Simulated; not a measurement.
Input, command and steps of a relaxation.

```yaml
crystal:
  lattice:
    - [-2.873171465, 5.4184848727, 2.8035242049]
    - [2.873171465, -5.4184848727, 2.8035242049]
    - [2.873171465, 5.4184848727, -2.8035242049]
  atoms:
    - { symbol: Be, position: [0.25, 0.25, 0.0] }
    - { symbol: Be, position: [0.75, 0.75, 0.0] }
    - { symbol: Br, position: [0.1125198682, 0.2114959497, 0.324015818] }
    - { symbol: Br, position: [0.8874801318, 0.7885040503, 0.675984182] }
    - { symbol: Br, position: [0.3874801318, 0.7114959497, 0.0989760815] }
    - { symbol: Br, position: [0.6125198682, 0.2885040503, 0.9010239185] }
basis:
  ecutwfc: 420
kpoints:
  mp_grid: { grid: [6, 6, 6] }
hamiltonian:
  xc: pbe
  dispersion: d3bj
scf:
  occupations: { method: gaussian, width: 0.02 }
output:
  forces: true
  stress: true
  eigenvalues: true
relax:
  adjacent_minimum: "off"
  f_tol: 0.01
  max_steps: 30
  cell: { stress_tol: 0.1, fix: [volume] }
```

```bash
dft run input.yaml --threads 1 --pin off --max-ram 2560MiB --backend cpu --events-out ev --progress --plain --runs-dir out
```

Method: DFT PBE+D3(BJ), scalar-relativistic, plane waves, PAW.

The volume is held at 1.1 times that of the relaxed cell.

Of 4 frames 3 are shown, positions in Å and forces in eV/Å; the SCF threshold varies from step to step. Steps run on the plane waves of an earlier cell, with a Pulay correction in the pressure. The basis is chosen afresh for the last frame, the zero of the energies, and at times for earlier ones too; energy and pressure step there, also at an unchanged geometry.

```xyz
6
Lattice="-2.8732 5.4185 2.8035 2.8732 -5.4185 2.8035 2.8732 5.4185 -2.8035" Properties=species:S:1:pos:R:3:forces:R:3 pbc="T T T" step=1 free_energy_over_end_meV_per_atom=3.57 pressure_GPa=-1.61
Be    0.0000    0.0000    1.4018    0.0000    0.0000    0.0000
Be    0.0000    0.0000    4.2053    0.0000    0.0000    0.0000
Br    1.2153    1.2194    0.0000   -0.2224   -0.2234    0.0000
Br    1.6578    4.1991    2.8035    0.2224    0.2234    0.0000
Br    1.2153   -1.2194    2.8035   -0.2224    0.2234    0.0000
Br    1.6578    6.6379    0.0000    0.2224   -0.2234    0.0000
6
Lattice="-2.8805 5.4290 2.7910 2.8805 -5.4290 2.7910 2.8805 5.4290 -2.7910" Properties=species:S:1:pos:R:3:forces:R:3 pbc="T T T" step=2 free_energy_over_end_meV_per_atom=0.18 pressure_GPa=-0.62
Be    0.0000    0.0000    1.3955    0.0000    0.0000    0.0000
Be    0.0000    0.0000    4.1865    0.0000    0.0000    0.0000
Br    1.1971    1.2008    0.0000    0.0063    0.0068    0.0000
Br    1.6834    4.2281    2.7910   -0.0063   -0.0068    0.0000
Br    1.1971   -1.2008    2.7910    0.0063   -0.0068    0.0000
Br    1.6834    6.6298    0.0000   -0.0063    0.0068    0.0000
6
Lattice="-2.8887 5.4393 2.7778 2.8887 -5.4393 2.7778 2.8887 5.4393 -2.7778" Properties=species:S:1:pos:R:3:forces:R:3 pbc="T T T" step=4 free_energy_over_end_meV_per_atom=0.00 pressure_GPa=-0.57
Be    0.0000    0.0000    1.3889    0.0000    0.0000    0.0000
Be    0.0000    0.0000    4.1667    0.0000    0.0000    0.0000
Br    1.1998    1.2038    0.0000    0.0042    0.0028    0.0000
Br    1.6889    4.2355    2.7778   -0.0042   -0.0028    0.0000
Br    1.1998   -1.2038    2.7778    0.0042   -0.0028    0.0000
Br    1.6889    6.6431    0.0000   -0.0042    0.0028    0.0000
```

Time: 41 s on 1 thread of Arm Neoverse V1 (shared host), peak memory 0.5 GiB.